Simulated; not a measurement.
Molecular dynamics on a 1×1×1 supercell (3 atoms) of ZnCl₂ (R-3m), relaxed with r2SCAN+rVV10. Forces come from PBEsol in a plane-wave code: a Nosé-Hoover thermostat at fixed volume, 100 K, steps of 1 fs. Spin polarisation is off, nuclei are classical, and the run is far too short for thermal averages.

```yaml
crystal:
  lattice:
    - [1.767269183, 1.0203333386, 5.8091232317]
    - [-1.767269183, 1.0203333386, 5.8091232317]
    - [0.0, -2.0406666771, 5.8091232317]
  atoms:
    - { symbol: Zn, position: [0.0, 0.0, 0.0] }
    - { symbol: Cl, position: [0.2551240689, 0.2551240689, 0.2551240689] }
    - { symbol: Cl, position: [0.7448759311, 0.7448759311, 0.7448759311] }
kpoints:
  mp_grid: { grid: [4, 4, 4] }
hamiltonian:
  xc: pbesol
scf:
  occupations: { method: fermi_dirac, width: 0.02 }
md:
  ensemble: nvt_nose_hoover
  temperature: 100
  timestep: 1.0
  n_steps: 40
  initial_velocities: maxwell_boltzmann
  seed: 5830
```

Run as `dft run input.yaml --threads 4 --pin off --max-ram 3686MiB --backend cpu --events-out ev --progress --plain --runs-dir out`. It took 24 s on 4 threads of Arm Neoverse V1 (shared host); peak host memory 0.39 GiB.

| step | t (fs) | T (K) | free energy F from step 0 (meV/atom) | kinetic energy (meV/atom) | largest force (eV/Å) |
| --- | --- | --- | --- | --- | --- |
| 0 | 0 | 100 | 0.0 | 8.6 | 0.13 |
| 1 | 1 | 99 | 0.1 | 8.5 | 0.15 |
| 2 | 2 | 97 | 0.2 | 8.4 | 0.17 |
| 3 | 3 | 96 | 0.4 | 8.2 | 0.18 |
| 4 | 4 | 94 | 0.5 | 8.1 | 0.20 |
| 5 | 5 | 92 | 0.7 | 7.9 | 0.21 |
| 6 | 6 | 90 | 0.9 | 7.7 | 0.22 |
| 7 | 7 | 87 | 1.1 | 7.5 | 0.24 |
| 8 | 8 | 85 | 1.3 | 7.3 | 0.25 |
| 9 | 9 | 82 | 1.5 | 7.1 | 0.26 |
| 10 | 10 | 80 | 1.8 | 6.9 | 0.28 |
| 11 | 11 | 77 | 2.0 | 6.6 | 0.29 |
| 12 | 12 | 74 | 2.3 | 6.4 | 0.30 |
| 13 | 13 | 71 | 2.5 | 6.1 | 0.31 |
| 14 | 14 | 68 | 2.8 | 5.9 | 0.32 |
| 15 | 15 | 65 | 3.0 | 5.6 | 0.32 |
| 16 | 16 | 62 | 3.3 | 5.4 | 0.33 |
| 17 | 17 | 59 | 3.5 | 5.1 | 0.34 |
| 18 | 18 | 57 | 3.8 | 4.9 | 0.35 |
| 19 | 19 | 54 | 4.0 | 4.6 | 0.35 |
| 20 | 20 | 51 | 4.2 | 4.4 | 0.36 |
| 21 | 21 | 48 | 4.5 | 4.2 | 0.36 |
| 22 | 22 | 46 | 4.7 | 4.0 | 0.36 |
| 23 | 23 | 43 | 4.9 | 3.7 | 0.37 |
| 24 | 24 | 41 | 5.1 | 3.5 | 0.37 |
| 25 | 25 | 39 | 5.3 | 3.4 | 0.37 |
| 26 | 26 | 37 | 5.5 | 3.2 | 0.37 |
| 27 | 27 | 35 | 5.7 | 3.0 | 0.37 |
| 28 | 28 | 33 | 5.8 | 2.9 | 0.38 |
| 29 | 29 | 32 | 6.0 | 2.7 | 0.39 |
| 30 | 30 | 30 | 6.1 | 2.6 | 0.40 |
| 31 | 31 | 29 | 6.2 | 2.5 | 0.40 |
| 32 | 32 | 28 | 6.3 | 2.4 | 0.41 |
| 33 | 33 | 27 | 6.4 | 2.4 | 0.41 |
| 34 | 34 | 27 | 6.4 | 2.3 | 0.42 |
| 35 | 35 | 26 | 6.5 | 2.3 | 0.42 |
| 36 | 36 | 26 | 6.5 | 2.3 | 0.43 |
| 37 | 37 | 26 | 6.5 | 2.2 | 0.43 |
| 38 | 38 | 26 | 6.5 | 2.3 | 0.43 |
| 39 | 39 | 27 | 6.5 | 2.3 | 0.43 |
| 40 | 40 | 27 | 6.4 | 2.3 | 0.43 |

The temperature starts at 100 K, is lowest at step 37 (26 K, 37 fs) and ends at 27 K. The thermostat hasn't had time to restore it. The atoms start on their lattice sites with kinetic energy alone, so much of it first passes into potential energy. By the last step the atoms have moved 0.05 Å in the root mean square, the drift of the whole cell taken out, 0.07 Å at most.

Positions (Å) and forces (eV/Å) at step 40:
```
Zn   0.008   0.036  -0.022    -0.024  -0.232   0.361
Cl  -0.019  -0.072   4.464     0.032   0.229  -0.065
Cl   0.005   0.007  13.004    -0.008   0.003  -0.296
```
